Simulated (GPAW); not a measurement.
Write an ASE script for GPAW 26.7.0 that does the following.

```
Task                : single point
Functional          : PBE
Potentials or basis : GPAW PAW data sets (gpaw-data 1.2.1)
Cutoff              : 500 eV
Basis               : pw
k mesh              : 7 × 7 × 6
Occupations         : fermi-dirac, width 0.05 eV
Spin                : no spin polarisation
Hubbard terms       : Hf d U = 4.5 eV
Maxiter             : 120
Convergence         : default
```

The structure of HfS lies in POSCAR:

```
HfS
1.0
    3.3851959966      0.0000000000      0.0000000000
   -1.6925979983      2.9316657298      0.0000000000
    0.0000000000      0.0000000000      3.4292359600
Hf S
1 1
Direct
    0.0000000000      0.0000000000      0.0000000000
    0.6666666667      0.3333333333      0.5000000000
```

The cell comes from a database or a generator and needn't be the stable form of this composition.

One way to write it, as run:

run.py

```python
from ase.dft.bandgap import bandgap
from ase.io import read, write
from ase.units import GPa
from gpaw import GPAW, PW

atoms = read('POSCAR')

calc = GPAW(mode=PW(500),
            xc='PBE',
            kpts={'size': (7, 7, 6), 'gamma': True},
            occupations={'name': 'fermi-dirac', 'width': 0.05},
            setups={'Hf': ':d,4.5'},
            nbands=19,
            maxiter=120,
            txt='gpaw.txt')
atoms.calc = calc
energy = atoms.get_potential_energy()
forces = atoms.get_forces()
stress = atoms.get_stress()
calc.write('gs.gpw')
write('result.traj', atoms)
print(f'Energy: {energy:.6f} eV')
print('Forces (eV/A):')
print(forces.round(4))
print('Stress (GPa):', (stress / GPa).round(3))
print('Fermi level:', round(calc.get_fermi_level(), 4), 'eV')
print(f'Gap: {bandgap(calc)[0]:.4f} eV, direct: {bandgap(calc, direct=True)[0]:.4f} eV')
```

Potentials or basis: GPAW PAW data sets (gpaw-data 1.2.1), pw.

Command:

```bash
$ OMP_NUM_THREADS=1 python run.py
```

Results of the run:

- Pressure: 14.3 GPa
- Band gap on the k mesh: none (metal or under the smearing width)

Caveat: the cutoff is short for stress and forces, so pressures can be off by a GPa or more; U without spin polarisation on a metal has little footing.

It took 12 s on 1 thread of Intel(R) Xeon(R) Platinum 8375C CPU @ 2.90GHz (Ice Lake), on a shared host, peak memory 0.15 GiB.
